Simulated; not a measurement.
# Te2Pt (Moncheite) (P-3m1): notebook, part 2 of 2

### Step 4. Single point, B3LYP

input reads:

```
crystal:
  lattice:
    - [4.01, 0.0, 0.0]
    - [-2.005, 3.4727618692, 0.0]
    - [0.0, 0.0, 5.201]
  atoms:
    - { symbol: Pt, position: [0.0, 0.0, 0.0] }
    - { symbol: Te, position: [0.6666666667, 0.3333333333, 0.75] }
    - { symbol: Te, position: [0.3333333333, 0.6666666667, 0.25] }
hamiltonian:
  xc: b3lyp
  pseudopotentials: { kind: paw }
kpoints:
  mp_grid: { grid: [4, 4, 3] }
scf:
  occupations: { method: fermi_dirac, width: 0.05 }
output:
  forces: true
  stress: true
  eigenvalues: true
  write_density: true
  write_potential: true
  elf: true
  volumetric_format: npy
```

Potentials or basis: built-in PAW.

Output:

```text
Warning: output.stress: scf.convergence.dr2_threshold = 1e-7 eV (the SCF's general default) is looser than the 3e-10 eV advised for a printed stress (1e-10 eV for each atom of the cell: 3). What an SCF threshold leaves in a stress goes as its square root, and in the free energy as the threshold itself, and one threshold admits the most on a small cell: of the crystals measured, under no hybrid functional and no lock of the moments, on runs that ended without the residual-converged pass, on stresses that held no estimate of that error, the worst erred by over 100 MPa in a component at 1e-7 eV an atom and by under 5 at 1e-10. Set scf.convergence.dr2_threshold to 3e-10 eV or tighter. The threshold is an SCF's pass mark: one that does not reach it within its budget of iterations ends unconverged, or closes short of it on a stop that the run arms, and scf.convergence.dr2_threshold's page says what that costs each kind of run
Warning: output.stress: scf.exx.energy_threshold = 1e-6 eV is looser than the 3e-8 eV advised for a stress under a hybrid functional (1e-8 eV for each atom of the cell: 3). Every SCF of the exchange loop can meet its threshold on dr2 while the loop round them stops early: no threshold on dr2 bounds what that leaves in the stress. Set scf.exx.energy_threshold to 3e-8 eV or tighter. The threshold is the loop's pass mark: a loop that does not reach it within its budget of cycles ends unconverged, and scf.exx.energy_threshold's page has the law
GPUs: using 1 of 1 available (devices: 1).
Engine: dft, x86_64-unknown-linux-gnu
Pseudopotentials: kind: paw
Pseudopotential: Pt, paw, valence charge 18, recommended cutoff 420 eV (normal), Pt.paw
Pseudopotential: Te, paw, valence charge 16, recommended cutoff 420 eV (normal), Te.paw
Functional definition: B3LYP
  parameter a0 = 0.2
  parameter ax = 0.72
  parameter ac = 0.81
  exchange = (1 - a0 - ax)*slater_x + ax*b88_x + a0*exact_x
  correlation = (1 - ac)*vwn_rpa_c + ac*lyp_c
device memory: the entry about to start is reckoned to put 0.7 GiB on a device that reports 71.4 GiB free (of which the cap on the GPU budget leaves the run 18.0 GiB)
GPU FFT provider: cuFFT
GPU libraries: cuBLAS 13.8.2, cuFFT 12.4.0, cuSOLVER 12.3.4
Crystal: 3 atoms, lattice volume = 72.428 Å³
Basis set: ecut = 420 eV, 1409 PW (Γ), exchange–correlation on 54×54×72 points (8 copies of the dense FFT grid, shifted against one another)
Bands: 30, of which v1, the nominal top of the filled ones, is band 25 counted from 1 (24 counted from 0)
Symmetry: 12 space group operations
Space group: P-3m1 (ITA 164), of the structure as read, at distance tolerance 4.2e-5 Å
k-points: 9 of 48
Non-local potential: Pt, projectors of the file, l = 0: 3, l = 1: 2, l = 2: 2, l = 3: 1
Non-local potential: Te, projectors of the file, l = 0: 2, l = 1: 2, l = 2: 2, l = 3: 2
PAW form: soft (Blöchl's): semilocal exchange-correlation on the pseudo side does not see the compensation charge
PAW frozen core: Pt, regenerated for the run's functional, and the local potential with it (the file was generated under x = pbe(κ = 0.804, μ = 0.2195149727645171), c = pbe(β = 0.06672455060314922))
PAW frozen core: Te, regenerated for the run's functional, and the local potential with it (the file was generated under x = pbe(κ = 0.804, μ = 0.2195149727645171), c = pbe(β = 0.06672455060314922))
PAW one-centre angular grid: Pt, 590 points (default); XC on 64 Gauss nodes
[... 70 lines left out ...]
E sigma→0 (E₀):  -26527.504630 eV
Entropy (-TS):   -0.006189 eV (-2.063 meV/atom)
Fermi energy:    14.668940 eV
--- Per-component energies (eV) ---
  E_band       = -779.488060
  E_kinetic    = 1007.126469
  E_local      = -4543.204803  (includes V_loc(G=0)·N_el)
  E_nonlocal   = -424.670181
  E_hartree    = 2422.433398
  E_xc         = -418.155005
  E_vxc        = -416.241901  (∫ρ·V_xc dr)
  E_exx        = -140.320542  (= α·E_x^exact, valence–valence)
  E_paw        = -18777.998903  (= ΣΔE_a)
  E_vpaw       = -966.723666  (= ΣTr[D̂ρ^β])
  E_aug_tail   = -0.000193  (compensation charges beyond the density's cutoff)
  E_ewald      = -5650.971506
  E_core_change = -1.740269  (= ΣΔE_core)
  E_smearing   = -0.006189  (= −TS)
  E_closure    = 0.000000  (closes the sum)
  Σ components = -26527.507724   (vs F -26527.507724, Δ=-3.64e-12)
--- Forces (eV/Å), atoms counted from 1 ---
  atom   1  Pt     0.00000000     0.00000000     0.00000000
  atom   2  Te    -0.00000000    -0.00000000    -0.83544343
  atom   3  Te     0.00000000     0.00000000     0.83544343
  max |Σ_I F_I| component: 1.01e-28 eV/Å
--- Stress (GPa, compression-positive) ---
       12.011900       0.000000      -0.000000
       -0.000000      12.011900       0.000000
       -0.000000       0.000000      10.487024
  P = ⅓ Tr σ = 11.5036 GPa (115.036 kbar)
--- Band table (eV; the first three rows and the last of 9) ---
  k-point 0: bands = ["-89.1541", "-42.3533", "-42.3533", "-42.2496", "-25.8642", "-25.8642", "-25.8566", "-25.8566", "-25.8492", "-25.8492", "-25.8314", "-25.8269", "-25.8265", "-25.8265", "-1.6552", "2.1619", "6.2430", "7.0969", "7.0969", "9.0999", "9.0999", "10.5104", "13.2435", "13.2435", "15.7559", "15.7559", "15.9574", "17.7200", "19.5118", "21.0385"]
  k-point 1: bands = ["-89.1542", "-42.3534", "-42.3534", "-42.2500", "-25.8630", "-25.8630", "-25.8586", "-25.8586", "-25.8451", "-25.8451", "-25.8304", "-25.8296", "-25.8296", "-25.8277", "-1.1662", "0.8538", "7.1585", "7.1585", "7.8081", "9.0707", "9.0707", "10.8985", "12.7407", "12.7407", "13.4123", "16.6802", "16.6802", "18.6095", "20.3627", "20.3627"]
  k-point 2: bands = ["-89.1541", "-42.3531", "-42.3527", "-42.2488", "-25.8622", "-25.8619", "-25.8588", "-25.8554", "-25.8490", "-25.8480", "-25.8309", "-25.8290", "-25.8258", "-25.8253", "-0.9262", "1.7203", "6.9907", "7.4946", "7.6059", "8.4951", "8.8862", "9.7819", "11.0230", "11.7254", "12.9068", "16.1214", "16.7474", "18.7297", "20.8932", "21.7622"]
  k-point 8: bands = ["-89.1541", "-42.3532", "-42.3525", "-42.2482", "-25.8636", "-25.8598", "-25.8569", "-25.8543", "-25.8462", "-25.8433", "-25.8394", "-25.8305", "-25.8237", "-25.8232", "0.4902", "0.9973", "6.6620", "6.9242", "7.9098", "8.5662", "8.9169", "9.3926", "10.1185", "11.1476", "11.4410", "15.5500", "16.9892", "19.9674", "21.2249", "21.7392"]
```

rho_z.tsv:

```text
# z_ang	rho[e/angstrom^3]
# format = dft-planar-average/11
# lattice	4.010000000	0.000000000	0.000000000
# lattice	-2.005000000	3.472761869	0.000000000
# lattice	0.000000000	0.000000000	5.201000000
# sites	3
# site	78	0.000000000	0.000000000	0.000000000
# site	52	2.005000000	1.157587290	3.900750000
# site	52	0.000000000	2.315174579	1.300250000
0.000000	1.243407e0
0.144472	1.188427e0
0.288944	1.046263e0
0.433417	8.643532e-1
0.577889	7.063310e-1
0.722361	6.511910e-1
[... 28 lines left out ...]
4.912056	1.046263e0
5.056528	1.188427e0
```

Run time: 11 s. Hardware: 1 × NVIDIA H100 80GB HBM3 with 2 threads of AMD EPYC 7R13 (Zen 3), shared host; peak memory 1.9 GiB.

Results:

```yaml
Free_energy: -26527.5077 eV
Pressure: 11.5 GPa
Largest_force: 0.835 eV/Å
Band_gap_on_the_k_mesh: none (metal or under the smearing width)
```

Forces on the atoms (eV/Å):
```
Pt   0.000  0.000  0.000
Te   0.000  0.000 -0.835
Te   0.000  0.000  0.835
```

Caveat: the k mesh is coarse (spacing up to 0.45 Å⁻¹), so the values aren't converged, least of all with exact exchange; the PAW data sets come from PBE, with cores solved anew for the run's functional, which leaves a small shift of forces and pressure; the thresholds are loose for stress.

### Step 5. Summary

| level | gap on the mesh (eV) | pressure (GPa) | largest force (eV/Å) |
| --- | --- | --- | --- |
| PBE0 | none | 4.8 | 0.44 |
| PBEsol0 | none | 1.7 | 0.27 |
| B3LYP | none | 11.5 | 0.84 |

Alike in all rows: task single point; potentials or basis built-in PAW; no spin polarisation; cell as given; k mesh 4 × 4 × 3; cutoff (eV) 420; smearing fermi-dirac 0.05 eV; the mesh is coarse, so values aren't converged.

Caveats: all runs use coarse meshes; the PAW data sets come from PBE, with cores solved anew for the run's functional, which leaves a small shift of forces and pressure; the thresholds are loose for stress.

Total energies depend on the potentials used, so only differences within one code and one set of settings carry meaning.
